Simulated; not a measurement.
# CdTe (F-43m): a series of runs

One crystal, CdTe, is run at these levels: r2SCAN0; tasks: single point, equation of state.

All numbers are computed with an electronic-structure code; they aren't measurements. Logs are shortened: lines on timing, memory, paths and dates and some standing lists are left out, and cuts for length are marked.

## (1) The crystal as given

It takes space group F-43m (No. 216, cubic). Conventional cell: a = 6.410 Å, b = 6.410 Å, c = 6.410 Å, α = 90.00°, β = 90.00°, γ = 90.00°. Around Te (site symmetry -43m) lie 4 Cd at 2.78 Å. Cd (site symmetry -43m) has 4 Te at 2.78 Å as nearest neighbours.

## (2) Single point, r2SCAN0, 30.95 Å³/atom (volume scaled by 0.94)

File input.yaml:

```yaml
crystal:
  lattice:
    - [0.0, 3.1395734784, 3.1395734784]
    - [3.1395734784, 0.0, 3.1395734784]
    - [3.1395734784, 3.1395734784, 0.0]
  atoms:
    - { symbol: Te, position: [0.75, 0.75, 0.75] }
    - { symbol: Cd, position: [0.0, 0.0, 0.0] }
hamiltonian:
  xc: r2scan0
  pseudopotentials: { kind: paw }
kpoints:
  mp_grid: { grid: [4, 4, 4] }
scf:
  occupations: { method: fermi_dirac, width: 0.05 }
output:
  forces: true
  stress: true
  eigenvalues: true
```

Potentials or basis: built-in PAW.

The run is started by

```sh
dft run input.yaml --threads 2 --pin off --max-ram 5632MiB --backend cpu --events-out ev --progress --plain --runs-dir out
```

Log:

```text
Warning: output.stress: scf.convergence.dr2_threshold = 1e-7 eV (the SCF's general default) is looser than the 2e-10 eV advised for a printed stress (1e-10 eV for each atom of the cell: 2). What an SCF threshold leaves in a stress goes as its square root, and in the free energy as the threshold itself, and one threshold admits the most on a small cell: of the crystals measured, under no hybrid functional and no lock of the moments, on runs that ended without the residual-converged pass, on stresses that held no estimate of that error, the worst erred by over 100 MPa in a component at 1e-7 eV an atom and by under 5 at 1e-10. Set scf.convergence.dr2_threshold to 2e-10 eV or tighter. The threshold is an SCF's pass mark: one that does not reach it within its budget of iterations ends unconverged, or closes short of it on a stop that the run arms, and scf.convergence.dr2_threshold's page says what that costs each kind of run
Warning: output.stress: scf.exx.energy_threshold = 1e-6 eV is looser than the 2e-8 eV advised for a stress under a hybrid functional (1e-8 eV for each atom of the cell: 2). Every SCF of the exchange loop can meet its threshold on dr2 while the loop round them stops early: no threshold on dr2 bounds what that leaves in the stress. Set scf.exx.energy_threshold to 2e-8 eV or tighter. The threshold is the loop's pass mark: a loop that does not reach it within its budget of cycles ends unconverged, and scf.exx.energy_threshold's page has the law
Warning: RAYON_NUM_THREADS=2 ignored (pool sized by the plan → 2); use --threads N
Engine: dft, aarch64-unknown-linux-gnu
Pseudopotentials: kind: paw
Pseudopotential: Te, paw, valence charge 16, recommended cutoff 500 eV (meta_gga), Te.paw
Pseudopotential: Cd, paw, valence charge 20, recommended cutoff 500 eV (meta_gga), Cd.paw
Functional definition: r2SCAN0
  parameter a = 0.25
  parameter k0 = 0.174
  parameter k1 = 0.065
  parameter a1 = 4.9479
  exchange = (1 - a)*r2scan_x(k0 = k0, k1 = k1, a1 = a1) + a*exact_x
  correlation = r2scan_c
Crystal: 2 atoms, lattice volume = 61.893 Å³
Basis set: ecut = 500 eV, 1591 PW (Γ), exchange–correlation on 144×144×144 points (64 copies of the dense FFT grid, shifted against one another)
Bands: 22, of which v1, the nominal top of the filled ones, is band 18 counted from 1 (17 counted from 0)
Symmetry: 24 space group operations
Space group: F-43m (ITA 216), of the structure as read, at distance tolerance 4.0e-5 Å
k-points: 8 of 64 (time reversal used)
Non-local potential: Te, projectors of the file, l = 0: 2, l = 1: 2, l = 2: 2, l = 3: 2
Non-local potential: Cd, projectors of the file, l = 0: 3, l = 1: 2, l = 2: 2, l = 3: 1
PAW form: soft (Blöchl's): semilocal exchange-correlation on the pseudo side does not see the compensation charge
PAW frozen core: Te, regenerated for the run's functional, and the local potential with it (the file was generated under x = pbe(κ = 0.804, μ = 0.2195149727645171), c = pbe(β = 0.06672455060314922))
PAW frozen core: Cd, regenerated for the run's functional, and the local potential with it (the file was generated under x = pbe(κ = 0.804, μ = 0.2195149727645171), c = pbe(β = 0.06672455060314922))
PAW one-centre angular grid: Te, 590 points (default); XC on 160 Gauss nodes
PAW one-centre angular grid: Cd, 590 points (default); XC on 160 Gauss nodes
Initial density: superposition of atomic densities (neutral atoms: chi_scale 0, normalization atom), corrected by the library's trained network
Initial wavefunctions: pseudopotential atomic-orbital guess
[... 25 lines left out ...]
preconditioner: auto → none  [insulator: Δε(μ)=2.939 eV  Ē_g=14.756 eV  σ=0.050 eV  W_gap=1.00  n_scr=14 (ndim 8)  ℏωp=20.0 eV  f_vac=0.160  D(μ)=0.00/eV (n_scr^D=0)]
SCF iter   2: F=—  HF=-15263.808949 eV  |F-HF|=—  |Δ(HF+E_count)|=   4.90e-8  Δρ=1.49e-5  dr2=1.61e-7  dr2_τ=7.70e-9  ethr=2.63e-9  ⟨swp⟩=4.0  Hψ=419  notcnv=0
SCF iter   3: F=—  HF=-15263.808950 eV  |F-HF|=—  |Δ(HF+E_count)|=   3.81e-7  Δρ=7.24e-6  dr2=5.80e-8  dr2_τ=1.84e-9  ethr=2.29e-10  ⟨swp⟩=4.0  Hψ=426  notcnv=0  defer=1
SCF iter   4: F=-15263.808950 eV  HF=-15263.808950 eV  |F-HF|=1.45e-9  |Δ(HF+E_count)|=   1.43e-8  Δρ=1.81e-6  dr2=2.97e-9  dr2_τ=1.90e-10  ethr=1.35e-10  ⟨swp⟩=3.0  Hψ=360  notcnv=0
SCF 3 converged in 4 iterations: F = -15263.808950 eV  dr2 = 2.97e-9
  Residual-converged pass: ⟨swp⟩=3.1  Hψ=434  notcnv=0  max |occ|·‖R‖ = 2.3e-6 eV (tolerance 2.4e-6 eV)  dr2=2.83e-9  dr2_τ=1.99e-10  dr2_onsite=2.82e-10  max |Δocc| = 1.0e-20
hybrid outer 2: dexx = +5.365e-7 eV, tail = 1.99e-8 eV, Δε = 1.77e-3 eV (about 6.61e-5 eV left of the loop's levels)
hybrid SCF converged: 2 outer / 10 inner (+4 warm-up), last move |dexx| = 5.37e-7 eV, tail = 1.99e-8 eV
Stability not checked: this state was not tested for a lower state beside it, because the functional holds exact exchange (a hybrid, or Hartree-Fock), whose exchange loop this test does not read (fock_operator; see scf.lower_state_search)
Free energy (F): -15263.808950 eV
Frozen-core exchange: fock
Harris-Foulkes:  -15263.808950 eV  (|F-HF|=1.45e-9)
Internal energy: -15263.808950 eV  (E = F + TS)
E sigma→0 (E₀):  -15263.808950 eV
Fermi energy:    9.405599 eV
--- Per-component energies (eV) ---
  E_band       = -879.142438
  E_kinetic    = 689.894254
  E_local      = -5214.346190  (includes V_loc(G=0)·N_el)
  E_nonlocal   = -277.122235
  E_hartree    = 2654.268365
  E_xc         = -221.214091
  E_vxc        = -274.811846  (∫ρ·V_xc dr)
  E_exx        = -148.817374  (= α·E_x^exact, valence–valence)
  E_paw        = -8708.397555  (= ΣΔE_a)
  E_vpaw       = -830.249436  (= ΣTr[D̂ρ^β])
  E_aug_tail   = -0.000034  (compensation charges beyond the density's cutoff)
  E_vtau       = 16.586825  (kinetic-family band-sum trace: ∫τ·v_τ [+ j·A + Jᵃ·Aᵃ] dr)
  E_ewald      = -4037.159435
  E_core_change = -0.914662  (= ΣΔE_core)
  E_smearing   = -0.000000  (= −TS)
  E_closure    = 0.000007  (closes the sum)
  Σ components = -15263.808950   (vs F -15263.808950, Δ=-1.82e-12)
--- Forces (eV/Å), atoms counted from 1 ---
  atom   1  Te     0.00000000    -0.00000000     0.00000000
  atom   2  Cd    -0.00000000     0.00000000     0.00000000
  max |Σ_I F_I| component: 1.46e-16 eV/Å
--- Stress (GPa, compression-positive) ---
        6.842279       0.000000      -0.000000
        0.000000       6.842279       0.000000
        0.000000       0.000000       6.842279
  P = ⅓ Tr σ = 6.8423 GPa (68.423 kbar)
--- Band table (eV; the first three rows and the last of 8) ---
  k-point 0: bands = ["-101.7497", "-60.8262", "-60.8262", "-60.8262", "-31.1996", "-31.1996", "-31.1996", "-31.1829", "-31.1829", "-5.2223", "-2.3972", "-2.3972", "-2.3972", "-2.0412", "-2.0412", "7.9088", "7.9088", "7.9088", "10.8474", "14.2778", "14.2778", "14.2778"]
  k-point 1: bands = ["-101.7495", "-60.8261", "-60.8261", "-60.8260", "-31.1997", "-31.1995", "-31.1995", "-31.1827", "-31.1827", "-4.9647", "-2.3495", "-2.3495", "-2.1095", "-2.0429", "-2.0429", "4.7062", "7.3502", "7.3502", "11.8810", "14.9298", "14.9298", "15.3371"]
  k-point 2: bands = ["-101.7496", "-60.8261", "-60.8261", "-60.8259", "-31.1997", "-31.1992", "-31.1992", "-31.1825", "-31.1825", "-4.7285", "-2.3118", "-2.3118", "-2.0323", "-2.0323", "-1.4676", "2.4040", "6.8928", "6.8928", "11.6071", "14.8705", "14.8705", "16.7440"]
  k-point 7: bands = ["-101.7496", "-60.8261", "-60.8260", "-60.8258", "-31.1998", "-31.1995", "-31.1987", "-31.1826", "-31.1822", "-4.5947", "-2.2312", "-2.2264", "-2.0835", "-2.0449", "-1.1061", "2.8484", "4.8772", "5.0442", "14.1486", "14.4987", "15.5807", "15.9616"]
```

It took 21 s on 2 threads of Arm Neoverse V1, shared host; peak memory 1.2 GiB.

What came out:

```yaml
Free_energy: -15263.8089 eV
Pressure: 6.8 GPa
Band_gap_on_the_k_mesh: 2.94 eV, direct
```

Caveat: the k mesh is coarse (spacing up to 0.43 Å⁻¹), so the values aren't converged, least of all with exact exchange; spin-orbit coupling is left out, which moves the levels of the heavy elements; the PAW data sets come from PBE, with cores solved anew for the run's functional, which leaves a small shift of forces and pressure; the thresholds are loose for stress.

## (3) Single point, r2SCAN0, 31.60 Å³/atom (volume scaled by 0.96)

Edit input.yaml of step 2 so:

```diff
@@ -2,5 +2,5 @@
   lattice:
-    - [0.0, 3.1395734784, 3.1395734784]
-    - [3.1395734784, 0.0, 3.1395734784]
-    - [3.1395734784, 3.1395734784, 0.0]
+    - [0.0, 3.1616838793, 3.1616838793]
+    - [3.1616838793, 0.0, 3.1616838793]
+    - [3.1616838793, 3.1616838793, 0.0]
   atoms:
@@ -19 +19,5 @@
   eigenvalues: true
+  write_density: true
+  write_potential: true
+  elf: true
+  volumetric_format: npy
```

Potentials or basis: built-in PAW.

The run is started by

```sh
dft run input.yaml --threads 2 --pin off --max-ram 5632MiB --backend cpu --events-out ev --progress --plain --runs-dir out
```

It took 20 s on 2 threads of Arm Neoverse V1, shared host; peak memory 1.2 GiB.

It converged, with:

| Item | Value |
| --- | --- |
| Free energy | -15263.8592 eV |
| Pressure | 5.4 GPa |
| Band gap on the k mesh | 2.86 eV, direct |

Caveat: the k mesh is coarse (spacing up to 0.43 Å⁻¹), so the values aren't converged, least of all with exact exchange; spin-orbit coupling is left out, which moves the levels of the heavy elements; the PAW data sets come from PBE, with cores solved anew for the run's functional, which leaves a small shift of forces and pressure; the thresholds are loose for stress.

## (4) Single point, r2SCAN0, 32.26 Å³/atom (volume scaled by 0.98)

File input.yaml:

```yaml
crystal:
  lattice:
    - [0.0, 3.1834892848, 3.1834892848]
    - [3.1834892848, 0.0, 3.1834892848]
    - [3.1834892848, 3.1834892848, 0.0]
  atoms:
    - { symbol: Te, position: [0.75, 0.75, 0.75] }
    - { symbol: Cd, position: [0.0, 0.0, 0.0] }
hamiltonian:
  xc: r2scan0
  pseudopotentials: { kind: paw }
kpoints:
  mp_grid: { grid: [4, 4, 4] }
scf:
  occupations: { method: fermi_dirac, width: 0.05 }
output:
  forces: true
  stress: true
  eigenvalues: true
```

The run is started by

```sh
dft run input.yaml --threads 2 --pin off --max-ram 5632MiB --backend cpu --events-out ev --progress --plain --runs-dir out
```

Wall time 21 s (2 threads of Arm Neoverse V1, shared host); peak memory 1.2 GiB.

Results (log left out):

```
Free energy            : -15263.8981 eV
Pressure               : 4.1 GPa
Band gap on the k mesh : 2.79 eV, direct
```

Caveat: the k mesh is coarse (spacing up to 0.43 Å⁻¹), so the values aren't converged, least of all with exact exchange; spin-orbit coupling is left out, which moves the levels of the heavy elements; the PAW data sets come from PBE, with cores solved anew for the run's functional, which leaves a small shift of forces and pressure; the thresholds are loose for stress.

## (5) Single point, r2SCAN0, 32.92 Å³/atom

Edit input.yaml of step 4 so:

```diff
@@ -2,5 +2,5 @@
   lattice:
-    - [0.0, 3.1834892848, 3.1834892848]
-    - [3.1834892848, 0.0, 3.1834892848]
-    - [3.1834892848, 3.1834892848, 0.0]
+    - [0.0, 3.205, 3.205]
+    - [3.205, 0.0, 3.205]
+    - [3.205, 3.205, 0.0]
   atoms:
```

The run is started by

```sh
dft run input.yaml --threads 2 --pin off --max-ram 5632MiB --backend cpu --events-out ev --progress --plain --runs-dir out
```

It took 22 s on 2 threads of Arm Neoverse V1, shared host; peak memory 1.2 GiB.

Results (log left out):

* Free energy: -15263.9267 eV
* Pressure: 2.9 GPa
* Band gap on the k mesh: 2.71 eV, direct

Caveat: the k mesh is coarse (spacing up to 0.42 Å⁻¹), so the values aren't converged, least of all with exact exchange; spin-orbit coupling is left out, which moves the levels of the heavy elements; the PAW data sets come from PBE, with cores solved anew for the run's functional, which leaves a small shift of forces and pressure; the thresholds are loose for stress.

## (6) Single point, r2SCAN0, 33.58 Å³/atom (volume scaled by 1.02)

Edit input.yaml of step 5 so:

```diff
@@ -2,5 +2,5 @@
   lattice:
-    - [0.0, 3.205, 3.205]
-    - [3.205, 0.0, 3.205]
-    - [3.205, 3.205, 0.0]
+    - [0.0, 3.2262257841, 3.2262257841]
+    - [3.2262257841, 0.0, 3.2262257841]
+    - [3.2262257841, 3.2262257841, 0.0]
   atoms:
```

Potentials or basis: built-in PAW.

The run is started by

```sh
dft run input.yaml --threads 2 --pin off --max-ram 5632MiB --backend cpu --events-out ev --progress --plain --runs-dir out
```

It took 22 s on 2 threads of Arm Neoverse V1, shared host; peak memory 1.2 GiB.

Results (log left out):

- Free energy: -15263.9462 eV
- Pressure: 1.8 GPa
- Band gap on the k mesh: 2.64 eV, direct

Caveat: the k mesh is coarse (spacing up to 0.42 Å⁻¹), so the values aren't converged, least of all with exact exchange; spin-orbit coupling is left out, which moves the levels of the heavy elements; the PAW data sets come from PBE, with cores solved anew for the run's functional, which leaves a small shift of forces and pressure; the thresholds are loose for stress.

## (7) Single point, r2SCAN0, 34.24 Å³/atom (volume scaled by 1.04)

Edit input.yaml of step 6 so:

```diff
@@ -2,5 +2,5 @@
   lattice:
-    - [0.0, 3.2262257841, 3.2262257841]
-    - [3.2262257841, 0.0, 3.2262257841]
-    - [3.2262257841, 3.2262257841, 0.0]
+    - [0.0, 3.2471758892, 3.2471758892]
+    - [3.2471758892, 0.0, 3.2471758892]
+    - [3.2471758892, 3.2471758892, 0.0]
   atoms:
```

The run is started by

```sh
dft run input.yaml --threads 2 --pin off --max-ram 5632MiB --backend cpu --events-out ev --progress --plain --runs-dir out
```

Wall time 22 s (2 threads of Arm Neoverse V1, shared host); peak memory 1.2 GiB.

Results (log left out):

* Free energy: -15263.9575 eV
* Pressure: 0.9 GPa
* Band gap on the k mesh: 2.57 eV, direct

Caveat: spin-orbit coupling is left out, which moves the levels of the heavy elements; the PAW data sets come from PBE, with cores solved anew for the run's functional, which leaves a small shift of forces and pressure; the thresholds are loose for stress.

## (8) Single point, r2SCAN0, 34.90 Å³/atom (volume scaled by 1.06)

Edit input.yaml of step 7 so:

```diff
@@ -2,5 +2,5 @@
   lattice:
-    - [0.0, 3.2471758892, 3.2471758892]
-    - [3.2471758892, 0.0, 3.2471758892]
-    - [3.2471758892, 3.2471758892, 0.0]
+    - [0.0, 3.2678590959, 3.2678590959]
+    - [3.2678590959, 0.0, 3.2678590959]
+    - [3.2678590959, 3.2678590959, 0.0]
   atoms:
```

The run is started by

```sh
dft run input.yaml --threads 2 --pin off --max-ram 5632MiB --backend cpu --events-out ev --progress --plain --runs-dir out
```

Run time: 22 s. Hardware: 2 threads of Arm Neoverse V1, shared host; peak memory 1.2 GiB.

It converged, with:

```
Free energy            : -15263.9613 eV
Pressure               : 0.0 GPa
Band gap on the k mesh : 2.50 eV, direct
```

Caveat: spin-orbit coupling is left out, which moves the levels of the heavy elements; the PAW data sets come from PBE, with cores solved anew for the run's functional, which leaves a small shift of forces and pressure; the thresholds are loose for stress.

## (9) Equation of state, r2SCAN0

Potentials or basis: built-in PAW.

This step only gathers the single runs of the series.

Results:

| Quantity | Value |
| --- | --- |
| Equilibrium volume | 34.94 Å³/atom (rough: see the caveat) |
| Bulk modulus | 42 GPa (rough) |

Energy against volume, from the lowest point:
```
volume (Å³/atom)  energy (meV/atom)
          30.947              76.19
          31.605              51.04
          32.263              31.60
          32.922              17.32
          33.580               7.57
          34.239               1.90
          34.897               0.00
```

Caveat: the k mesh is coarse (spacing up to 0.42 Å⁻¹), so the values aren't converged, least of all with exact exchange; the minimum lies near or beyond the end of the volumes run; the PAW data sets were made with another functional, which shifts forces and pressure a little. Spin-orbit coupling is left out, which matters for the levels of Te.

## (10) For comparison

An earlier run on the cell as given: functional PBE; potentials or basis built-in PAW; cutoff 420 eV (not typed: the program's choice for these potentials); k mesh 7 × 7 × 7; occupations fermi-dirac, width 0.05 eV; no spin polarisation.

* Pressure: 4.2 GPa
* Band gap on the k mesh: 0.87 eV, direct
